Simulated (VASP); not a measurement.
Write the native input for VASP 6.6.1 that does the following.

```
Task                   : single point
Functional             : PBE
Potentials or basis    : VASP PAW PBE potentials, release 64 (Ca_sv, F)
Cutoff                 : 520 eV
k mesh                 : 6 × 6 × 8
Occupations            : gaussian, width 0.05 eV
Spin                   : no spin polarisation
Dipole correction      : no
Further INCAR settings : ALGO = Normal; EDIFF = 1e-06; NBANDS = 19
```

The structure of CaF2 lies in POSCAR:

```
CaF2
1.0
    3.7495730000      0.0000000000      0.0000000000
    0.0000000000      3.7495730000      0.0000000000
    0.0000000000      0.0000000000      3.0228940000
Ca F
1 2
Direct
    0.0000000000      0.0000000000      0.5000000000
    0.0400045552      0.5000000000      0.0000000000
    0.5400045552      0.0000000000      0.0000000000
```

The cell comes from a database or a generator and needn't be the stable form of this composition.

The cell isn't the ideal one: all F atoms moved +0.150 Å, as atom 2 along Cartesian [1 0 0].

The input as run:

INCAR

```
  PREC = Accurate
  ENCUT = 520
  EDIFF = 1E-6
  ISMEAR = 0
  SIGMA = 0.05
  LREAL = False
  LASPH = True
  NELM = 100
  ALGO = Normal
  ISIF = 2
  LWAVE = False
  LCHARG = False
  GGA = PE
  NBANDS = 19
```

KPOINTS

```
regular mesh
0
Gamma
  6 6 8
```

Potentials or basis: VASP PAW PBE potentials, release 64 (Ca_sv, F).

Launch:

```bash
$ cat potpaw_PBE.64/Ca_sv/POTCAR potpaw_PBE.64/F/POTCAR > POTCAR
$ mpirun -np 1 vasp_std > vasp.out
```

Results of the run:

| Property | Result |
| --- | --- |
| Pressure | 0.7 GPa |
| Largest force | 0.421 eV/Å |
| Band gap on the k mesh | 5.24 eV, indirect (least direct gap 5.83 eV) |

Run time: 24 s on 1 thread of Intel(R) Xeon(R) Platinum 8488C (Sapphire Rapids), on a shared host, peak memory 0.19 GiB.
